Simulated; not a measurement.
## TaF3: relaxation of cell and atoms with PBE+D3(BJ)-ATM

TaF3:

```
Ta F
1.0
     3.90120    0.00000    0.00000
     0.00000    3.90120    0.00000
     0.00000    0.00000    3.90120
Ta F
1 3
Cartesian
  0.0000 0.0000 0.0000
  0.0000 0.0000 1.9506
  0.0000 1.9506 0.0000
  1.9506 0.0000 0.0000
```

```yaml
Program: an electronic-structure code
Task: relaxation of cell and atoms
Functional: PBE
Dispersion: D3(BJ)-ATM
Potentials_or_basis: built-in PAW
Cutoff: "420 eV (not typed: the program's choice for these potentials)"
k_mesh: 7 × 7 × 7
Occupations: fermi-dirac, width 0.05 eV
Spin: no spin polarisation
```

```json
{
 "Relaxed volume": "17.39 Å³/atom",
 "Relaxed cell": "a = 4.112 Å, b = 4.112 Å, c = 4.112 Å, α = 90.00°, β = 90.00°, γ = 90.00°",
 "Space group after relaxing (to 0.05 Å)": "Pm-3m (No. 221)",
 "Energy gained by relaxing": "167.7 meV/atom",
 "Ionic steps": "8",
 "Pressure after relaxing": "0.0 GPa",
 "Band gap on the k mesh": "none (metal or under the smearing width)"
}
```

Step by step:
| step | energy change (eV) | largest force (eV/Å) | volume (Å³) |
| --- | --- | --- | --- |
| 1 | 0.0000 | 0.0000 | 59.37 |
| 2 | -0.5817 | 0.0000 | 67.36 |
| 3 | -0.5852 | 0.0000 | 68.21 |
| 4 | -0.5849 | 0.0000 | 68.35 |
| 5 | -0.6635 | 0.0000 | 68.35 |
| 6 | -0.6672 | 0.0000 | 69.35 |
| 7 | -0.6666 | 0.0000 | 69.55 |
| 8 | -0.6709 | 0.0000 | 69.55 |

Final structure:
```
Ta F
1.0
     4.11244    0.00000    0.00000
     0.00000    4.11244    0.00000
     0.00000    0.00000    4.11244
Ta F
1 3
Direct
  0.00000 0.00000 0.00000
  0.00000 0.00000 0.50000
  0.00000 0.50000 0.00000
  0.50000 0.00000 0.00000
```

Levels at points of the mesh, in eV from the Fermi level:
```tsv
k point	band 15	band 16	band 17	band 18	band 19	band 20
(0.00, 0.00, 0.00)	-8.14	-8.14	-0.92	-0.92	-0.92	-0.14
```

Wall time 11 s on 2 threads of Arm Neoverse V1, on a shared host, peak memory 0.34 GiB.

Caveat: the volume moved by over 15 %; the plane-wave basis is chosen anew once the cell has moved, so the energies of steps on either side of that aren't comparable; the pressure holds a Pulay correction of +0.5 GPa for the finite cutoff; pairwise dispersion overbinds metals, which lowers pressure and volume. Spin-orbit coupling is left out, which matters for the levels of Ta.
